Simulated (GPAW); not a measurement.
Write an ASE script for GPAW 26.7.0 that does the following.

* Task: band structure
* Functional: PBEsol
* Potentials or basis: PAW data sets generated in the run's folder for this functional
* Cutoff: 800 eV
* Basis: pw
* k mesh: 9 × 9 × 9
* Occupations: fermi-dirac, width 0.05 eV
* Spin: no spin polarisation
* Maxiter: 150
* Band path: GXWKGLUWLK,UX
* Band points: 100

The system is YN.

```
Y N
1.0
     0.00000    2.43850    2.43850
     2.43850    0.00000    2.43850
     2.43850    2.43850    0.00000
Y N
1 1
Direct
  0.00000 0.00000 0.00000
  0.50000 0.50000 0.50000
```

The input as run:

run.py

```python
from ase import Atoms
from ase.dft.bandgap import bandgap
from ase.io import write
from ase.units import GPa
from gpaw import GPAW, PW, setup_paths

setup_paths.insert(0, '.')

atoms = Atoms(['Y', 'N'],
              cell=[[0.0, 2.4385, 2.4385],
                    [2.4385, 0.0, 2.4385],
                    [2.4385, 2.4385, 0.0]],
              scaled_positions=[[0.0, 0.0, 0.0],
                                [0.5, 0.5, 0.5]],
              pbc=True)

calc = GPAW(mode=PW(800),
            xc='PBEsol',
            kpts={'size': (9, 9, 9), 'gamma': True},
            occupations={'name': 'fermi-dirac', 'width': 0.05},
            nbands=18,
            convergence={'density': 1e-05, 'energy': 1e-05},
            maxiter=150,
            txt='gpaw.txt')
atoms.calc = calc
energy = atoms.get_potential_energy()
forces = atoms.get_forces()
stress = atoms.get_stress()
calc.write('gs.gpw')
write('result.traj', atoms)
print(f'Energy: {energy:.6f} eV')
print('Forces (eV/A):')
print(forces.round(4))
print('Stress (GPa):', (stress / GPa).round(3))
print('Fermi level:', round(calc.get_fermi_level(), 4), 'eV')
print(f'Gap: {bandgap(calc)[0]:.4f} eV, direct: {bandgap(calc, direct=True)[0]:.4f} eV')

path = atoms.cell.bandpath('GXWKGLUWLK,UX', npoints=100, eps=1e-4)
bs_calc = calc.fixed_density(kpts=path, symmetry='off', nbands=27,
                             convergence={'bands': 'CBM+6.0', 'eigenstates': 1e-6}, txt='bands.txt')
bs = bs_calc.band_structure()
bs.write('bs.json')
print(f'Gap on the path: {bandgap(bs_calc)[0]:.4f} eV')
```

Potentials or basis: PAW data sets generated in the run's folder for this functional, pw.

The run is started by

```console
$ gpaw-setup -f PBEsol N Y
$ OMP_NUM_THREADS=1 python run.py
```

Results of the run:

```yaml
Pressure: -3.2 GPa
Band_gap_on_the_k_mesh: 0.17 eV, indirect (least direct gap 0.58 eV)
Band_gap_along_the_path: 0.11 eV, indirect (least direct gap 0.50 eV)
```

Run time: 37 s on 1 thread of AMD EPYC 7R43 64-Core Processor (Zen 3) (shared host), peak memory 0.3 GiB.
